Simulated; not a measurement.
## Two inputs for NaPd3O4

Cell: a computed structure from the Materials Project (it need not be an observed phase), atoms as given.

Space group Pm-3n (No. 223); a = 5.6692 Å.

| site | Wyckoff | site symmetry | x | y | z |
| --- | --- | --- | --- | --- | --- |
| Na | 2a | m-3. | 0.5000 | 0.5000 | 0.5000 |
| Pd | 6c | -4m.2 | 0.7500 | 0.0000 | 0.5000 |
| O | 8e | .32 | 0.7500 | 0.2500 | 0.2500 |

One atom of each set is listed.

Reference run. All values are calculated (DFT, PBE, plane waves and PAW, scalar-relativistic, 420 eV cutoff, Γ-centred 6×6×6 k-points, Fermi–Dirac smearing 0.05 eV), not measured.

(1) The input is changed as follows: `basis.ecutwfc`: not typed → 58.8 Ry. What happens to V_zz (10²¹ V/m²) and η?

## Answers

(1) 

```json
{"site": "Pd", "V_zz reference": "0.97", "η reference": "0.00", "V_zz changed": "0.67", "η changed": "0.00"}
{"site": "O", "V_zz reference": "-15.13", "η reference": "0.00", "V_zz changed": "-15.13", "η changed": "0.00"}
```

The largest change of V_zz is on Pd, from 0.97 to 0.67. Sites without a gradient aren't listed. SCF iterations: 9 and 8.

On the reference run: At this cell the PBE pressure is 6 GPa, so with PBE the cell would grow if it were relaxed. The entry's cell may itself be off. The run finds no gap above 0.1 eV (a metal, or nearly one), so the gradients can move by 10 % or more with the k-mesh. Without spin–orbit coupling (the program notes it for Pd) the gradients can shift by some per cent, and by up to a factor of two, as the program warns. With these PAW files V_zz is typically within 2 to 3 % of all-electron values, but misses above 10 % occur on Pd.

Of two timed runs behind this (inputs of 16 atoms), the shorter needed 43 s of wall time and the longer 98 s, on one thread of Arm Neoverse V1. Launch command: `dft run input.yaml --threads 1 --pin off --max-ram 2560MiB --backend cpu --events-out ev --progress --plain --runs-dir out`. The hosts were shared, so the times are rough. The program was a development build.
